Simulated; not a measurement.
## SnIr: settings compared

Run with:

```bash
dft run input.yaml --threads 1 --pin off --max-ram 2560MiB --backend cpu --events-out ev --progress --plain --runs-dir out
```

input.yaml:

```yaml
crystal:
  lattice:
    - [3.99547825, 0.0, 0.0]
    - [-1.99773912, 3.46018455, 0.0]
    - [0.0, 0.0, 5.57760732]
  atoms:
    - { symbol: Sn, position: [0.3333, 0.6667, 0.25] }
    - { symbol: Sn, position: [0.6666, 0.3333, 0.75] }
    - { symbol: Ir, position: [0.0, 0.0, 0.0] }
    - { symbol: Ir, position: [0.0, 0.0, 0.5] }
  symmetry: { tolerance: 0.0003 }
kpoints:
  mp_grid: { grid: [5, 5, 3], shift: [0, 0, 0] }
magnetization:
  spin_polarized: false
scf:
  occupations: { method: fermi_dirac }
hamiltonian:
  pseudopotentials: { kind: paw }
  xc: pbe
basis:
  ecutwfc: 420
output:
  forces: true
  stress: true
  eigenvalues: true
relax:
  max_steps: 40
  cell: {}
```

Origin of the cell: a database entry, scaled a little.

The smearing width isn't typed, so it takes its default of 0.1 eV.

Output of this run (shortened):

```
SCF iter   1: F=—  HF=-35919.749619 eV  Δρ=3.57e-3  dr2=8.99e-3  defer=1
SCF iter   2: F=—  HF=-35919.748870 eV  Δρ=1.85e-3  dr2=2.52e-3  defer=1
SCF iter   3: F=—  HF=-35919.748695 eV  Δρ=2.28e-4  dr2=5.23e-5  defer=1
SCF iter   4: F=—  HF=-35919.748688 eV  Δρ=4.13e-5  dr2=1.26e-6  defer=1
SCF iter   5: F=-35919.748688 eV  HF=-35919.748688 eV  Δρ=8.07e-6  dr2=4.53e-8  defer=1
SCF iter   6: F=-35919.748688 eV  HF=-35919.748688 eV  Δρ=1.24e-6  dr2=1.44e-9
relax step   1: F+E_penalty+E_count = -35919.748688 eV  Δ(F+E_penalty+E_count) = +0.000e0 eV  max|allowed force component| = 1.908e-17 eV/Å  Δτ_max = 0.0000 Å  P = +6.075 GPa  Ω = 77.111 Å³ […]
relax step   2: F+E_penalty+E_count = -35919.693111 eV  Δ(F+E_penalty+E_count) = +5.558e-2 eV  max|allowed force component| = 2.602e-17 eV/Å  Δτ_max = 0.0000 Å  P = -7.187 GPa  Ω = 84.070 Å³ […]
relax step   3: F+E_penalty+E_count = -35919.802786 eV  Δ(F+E_penalty+E_count) = -5.410e-2 eV  max|allowed force component| = 1.503e-17 eV/Å  Δτ_max = 0.0000 Å  P = -0.661 GPa  Ω = 80.140 Å³ […]
relax step   4: F+E_penalty+E_count = -35919.803765 eV  Δ(F+E_penalty+E_count) = -9.791e-4 eV  max|allowed force component| = 1.503e-17 eV/Å  Δτ_max = 0.0000 Å  P = -0.005 GPa  Ω = 79.806 Å³ […]
relax step   5: F+E_penalty+E_count = -35919.805428 eV  Δ(F+E_penalty+E_count) = -1.663e-3 eV  max|allowed force component| = 1.503e-17 eV/Å  Δτ_max = 0.0000 Å  P = -0.021 GPa  Ω = 79.806 Å³  stress off target by 2.52e-2 GPa […]
SCF 5 converged in 6 iterations: F = -35919.805428 eV  dr2 = 3.64e-12
basis re-selected at this cell: Δ(F+E_penalty+E_count) = -1.663e-3 eV, ΔP = -0.016 GPa vs the last step (what re-selecting the basis moved, of the pressure what is left beyond the Pulay corre […]
SCF converged after 6 iterations
Free energy (F): -35919.805428 eV
Harris-Foulkes:  -35919.805428 eV  (|F-HF|=0.00e0)
Internal energy: -35919.724987 eV  (E = F + TS)
E sigma→0 (E₀):  -35919.765208 eV
Entropy (-TS):   -0.080441 eV (-20.110 meV/atom)
Fermi energy:    15.748043 eV
--- Per-component energies (eV) ---
  E_band       = -474.214550
  E_kinetic    = 1626.037922
  E_local      = -4611.917070  (includes V_loc(G=0)·N_el)
  E_nonlocal   = 85.399858
  E_hartree    = 2202.965374
  E_xc         = -1299.654972
  E_vxc        = -791.153831  (∫ρ·V_xc dr)
  E_paw        = -26728.582796  (= ΣΔE_a)
  E_vpaw       = -1188.512222  (= ΣTr[D̂ρ^β])
  E_aug_tail   = 0.000131  (compensation charges beyond the density's cutoff)
  E_ewald      = -7193.973434
  E_smearing   = -0.080441  (= −TS)
  Σ components = -35919.805428   (vs F -35919.805428, Δ=0.00e0)
--- Forces (eV/Å), atoms counted from 1 ---
  atom   1  Sn     0.000000    -0.000000     0.000000
  atom   2  Sn     0.000000     0.000000    -0.000000
  atom   3  Ir     0.000000    -0.000000     0.000000
  atom   4  Ir    -0.000000     0.000000     0.000000
  max |Σ_I F_I| component: 0.0 eV/Å
--- Stress (GPa, compression-positive) ---
       -0.018743      -0.000000      -0.000000
        0.000000      -0.018743      -0.000000
       -0.000000      -0.000000      -0.025222
  P = ⅓ Tr σ = -0.0209 GPa (-0.209 kbar)
--- Relaxed structure (4 steps of the walk, 3 accepted, 1 SCFs on fresh bases) ---
  F+E_penalty+E_count = -35919.805428 eV   max|allowed force component| = 1.503e-17 eV/Å   (the final SCF, on the basis selected at the relaxed cell)
  cell:  # Å, volume = 79.8059 Å³
    - [4.020694, -2.904e-9, 0.0]
    - [-2.010347, 3.482023, -1.813e-18]
    - [0.0, -2.922e-18, 5.700360]
  atoms:
    - { symbol: Sn, position: [0.333333, 0.666667, 0.25] }
    - { symbol: Sn, position: [0.666667, 0.333333, 0.750000] }
    - { symbol: Ir, position: [-1.387e-17, 0.0, 0.0] }
    - { symbol: Ir, position: [-1.387e-17, 0.0, 0.5] }
```

The same input was run again with these changes:

1. `scf.lower_state_search` default → "off"; `hamiltonian.hubbard` default → { sites: [{ species: Ir, l: d, u_eff: 1.0 }], double_counting: fll }
2. `scf.occupations.method` fermi_dirac → tetrahedron_uncorrected; `hamiltonian.dispersion` default → d4; `scf.eigensolver.kind` default → davidson; `basis.precision` default → f64
3. `scf.occupations.method` fermi_dirac → cold; `scf.occupations.width` default → 0.15; `scf.mixing.algorithm` default → broyden; `scf.mixing.beta` default → 0.3
4. `magnetization.spin_polarized` misspelt as spin_polarize; `scf.max_iter` default → 60; typed moments: none

```json
{"run": "base", "end": "converged", "SCF iterations": "33", "volume (Å³/atom)": "19.95", "max force component (eV/Å)": "0.000", "gap on mesh (eV)": "none", "moment (μB)": "–", "ΔE(σ→0) (meV/atom)": "0"}
{"run": "1", "end": "converged", "SCF iterations": "35", "volume (Å³/atom)": "19.89", "max force component (eV/Å)": "0.000", "gap on mesh (eV)": "none", "moment (μB)": "–", "ΔE(σ→0) (meV/atom)": "–"}
{"run": "2", "end": "converged", "SCF iterations": "30", "volume (Å³/atom)": "19.42", "max force component (eV/Å)": "0.000", "gap on mesh (eV)": "none", "moment (μB)": "–", "ΔE(σ→0) (meV/atom)": "–"}
{"run": "3", "end": "converged", "SCF iterations": "39", "volume (Å³/atom)": "19.94", "max force component (eV/Å)": "0.000", "gap on mesh (eV)": "none", "moment (μB)": "–", "ΔE(σ→0) (meV/atom)": "2.98"}
{"run": "4", "end": "input refused", "SCF iterations": "0", "volume (Å³/atom)": "–", "max force component (eV/Å)": "–", "gap on mesh (eV)": "–", "moment (μB)": "–", "ΔE(σ→0) (meV/atom)": "–"}
```

Energies are compared only where functional, datasets, charge and starting cell are the same.

Caveats of the base run: no moments, though an odd count or open d shells may carry them; no spin-orbit coupling, though heavy elements are present; the k mesh is coarse if the cell is a metal; the relaxation held the start's symmetry, so the end may be a saddle point.

Run 2: forces and stress under tetrahedra may miss the slope of the energy.

Time of the base run: 5.4 s of wall time on 1 CPU thread(s) of a shared host, from the program's own first density.
